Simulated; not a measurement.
Crystal: KCaF3.

```
Ca K F
1.0
     4.48173    0.00000    0.00000
     0.00000    4.48173    0.00000
     0.00000    0.00000    4.48173
Ca K F
1 1 3
Direct
  0.00000 0.00000 0.00000
  0.50000 0.50000 0.50000
  0.50000 0.00000 0.00000
  0.00000 0.00000 0.50000
  0.00000 0.50000 0.00000
```

The cell comes from a database or a generator and needn't be the stable form of this composition.

```yaml
Program: an electronic-structure code
Task: relaxation of cell and atoms
Functional: RPBE
Potentials_or_basis: built-in PAW
Cutoff: "420 eV (not typed: the program's choice for these potentials)"
k_mesh: 6 × 6 × 6
Occupations: fermi-dirac, width 0.05 eV
Spin: no spin polarisation
```

At the start: volume 18.00 Å³/atom.

Question: Where does the relaxation end?

Answer: It ends after 8 steps and the volume is 19.02 Å³/atom (+5.6 %); space group Pm-3m (No. 221, to 0.05 Å).

Step by step:
| step | energy change (eV) | largest force (eV/Å) | volume (Å³) |
| --- | --- | --- | --- |
| 1 | 0.0000 | 0.0000 | 90.02 |
| 2 | -0.0252 | 0.0000 | 93.70 |
| 3 | -0.0247 | 0.0000 | 94.39 |
| 4 | -0.0376 | 0.0000 | 94.39 |
| 5 | -0.0370 | 0.0000 | 94.98 |
| 6 | -0.0384 | 0.0000 | 94.98 |
| 7 | -0.0382 | 0.0000 | 95.09 |
| 8 | -0.0386 | 0.0000 | 95.09 |

Final structure:
```
Ca K F
1.0
     4.56436    0.00000    0.00000
     0.00000    4.56436    0.00000
     0.00000    0.00000    4.56436
Ca K F
1 1 3
Direct
  0.00000 0.00000 0.00000
  0.50000 0.50000 0.50000
  0.50000 0.00000 0.00000
  0.00000 0.00000 0.50000
  0.00000 0.50000 0.00000
```

Caveat: the plane-wave basis is chosen anew once the cell has moved, so the energies of steps on either side of that aren't comparable; the pressure holds a Pulay correction of +0.3 GPa for the finite cutoff; the PAW data sets come from PBE, with cores solved anew for the run's functional, which leaves a small shift of forces and pressure.

Timing: the RPBE cell relaxation behind this (5 atoms in its input) took 8.7 s (wall time) on 2 threads of Intel Xeon Platinum 8488C (Sapphire Rapids), with a peak memory of 0.45 GiB. Launch command: `dft run input.yaml --threads 2 --pin off --max-ram 5632MiB --backend cpu --events-out ev --progress --plain --runs-dir out`. The host was shared with other jobs. The program was a development build.
